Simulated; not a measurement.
TiTe: equation of state with r2SCAN

Crystal: TiTe.

```
CELL_PARAMETERS angstrom
3.84200 0.00000 0.00000
-1.92100 3.32727 0.00000
0.00000 0.00000 6.40300
ATOMIC_POSITIONS crystal
Te 0.66667 0.33333 0.75000
Te 0.33333 0.66667 0.25000
Ti 0.00000 0.00000 0.50000
Ti 0.00000 0.00000 0.00000
```

```json
{
 "Program": "unnamed code",
 "Task": "equation of state",
 "Functional": "r2SCAN",
 "Potentials or basis": "built-in PAW",
 "Cutoff": "500 eV",
 "Density cutoff": "2000 eV",
 "k mesh": "8 × 8 × 4",
 "Occupations": "fermi-dirac, width 0.05 eV",
 "Spin": "no spin polarisation"
}
```

```json
{"Equilibrium volume": "22.01 Å³/atom (rough: see the caveat)", "Bulk modulus at fixed shape and positions": "90 GPa (rough)"}
```

Energy against volume, from the lowest point:
```tsv
volume (Å³/atom)	energy (meV/atom)
19.235	122.69
19.644	85.46
20.054	55.85
20.463	33.14
20.872	16.65
21.281	5.79
21.691	0.00
```

All runs of the series together: 83 s on 2 threads of Intel(R) Xeon(R) Processor @ 2.50GHz (Skylake/Cascade Lake) (shared host).

Caveat: the minimum lies near or beyond the end of the volumes run; the cell was scaled at fixed shape and fractional positions, which overstates the stiffness of a crystal with free parameters, most of all of layers and chains; the PAW data sets were made with another functional, which shifts forces and pressure a little. Spin-orbit coupling is left out, which matters for the levels of Te.
